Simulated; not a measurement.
## AlCu$_{3}$: how the energy converges with the cutoff

AlCu$_{3}$, P1, a = 5.125 Å, b = 5.140 Å, c = 4.220 Å, α, β, γ = 87.9°, 91.6°, 119.7°. The program: PBE, PAW, cutoff varied, Γ-centred 6×6×8 mesh on 8 atoms, Gaussian smearing 0.10 eV; no spin polarisation. Single points at one geometry with displaced atoms, the cutoff alone changed; ΔE is the energy at zero smearing over the run at 600 eV. The runs up to 350 eV lie under the cutoff recommended for these PAW datasets.

| cutoff (eV) | ΔE (meV/atom) |
| --- | --- |
| 200 | 11597.75 |
| 250 | 1929.70 |
| 300 | 220.67 |
| 350 | 15.30 |
| 420 | ? |

Assume ΔE falls exponentially with the cutoff, fit y = ln ΔE against x, the cutoff in eV, to the other rows, and predict the missing value.

y = 9.359, 7.565, 5.397, 2.728. Means x = 275.0, y = 6.2622; Σ(Δx)² = 12500, ΣΔxΔy = -551.5; the slope is their ratio. y = 18.40 − 0.04412 x, a factor of ten per 52 eV. At 420 eV this gives ΔE = 0.88 meV/atom. The run gave 2.56, a ratio of 0.34. Between neighbouring rows the decay runs from a factor of ten per 43 eV to one per 90 eV, so one exponential is only a rough guide. The fast fall gives way to a slow tail, so a fit to low cutoffs promises convergence too early.

7 further runs of this set didn't finish or converge.

Cost: 6 runs of about 14 core-minutes in all, on Intel Xeon Processor @ 2.50GHz (Skylake/Cascade Lake) (shared hosts).